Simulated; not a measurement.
**TiBrO: tuning --threads**

TiBrO:

```
Br Ti O
1.0
     3.48700    0.00000    0.00000
     0.00000    3.78700    0.00000
     0.00000    0.00000    8.52900
Br Ti O
2 2 2
Direct
  0.99077 0.99884 0.67089
  0.52158 0.48430 0.32979
  0.49602 0.00257 0.89344
  0.99653 0.49140 0.11130
  0.00774 0.01222 0.05550
  0.49543 0.50640 0.95111
```

The cell isn't the ideal one: atoms moved at random, drawn with an rms of 0.05 Å.

```yaml
Program: an electronic-structure code
Task: tuning run
Functional: PBEsol
Potentials_or_basis: built-in PAW
Cutoff: "420 eV (not typed: the program's choice for these potentials)"
k_mesh: 6 × 5 × 3
Occupations: cold, width 0.1 eV
Spin: no spin polarisation
```

These are the settings of the first run; the series varies --threads, with any setting tied to it.

Hardware: Arm Neoverse N1.

| --threads | energy less the last converged row (meV/atom) | SCF cycles | wall time (s) | peak memory (GiB) |
| --- | --- | --- | --- | --- |
| 56 | 0.00 | 8 | 1.2 | 1.1 |
| 32 | 0.00 | 8 | 1.5 | 0.91 |
| 16 | 0.00 | 8 | 2.2 | 0.64 |
| 8 | 0.00 | 8 | 3.7 | 0.51 |
| 4 | 0.00 | 8 | 6.8 | 0.44 |
| 2 | 0.00 | 8 | 13 | 0.4 |
| 1 | 0.00 | 8 | 26 | 0.39 |

Fastest here: 56 (1.2 s); slowest of those that converged: 1 (26 s). These are single runs, one after another on one machine, so differences under about a fifth mean little.
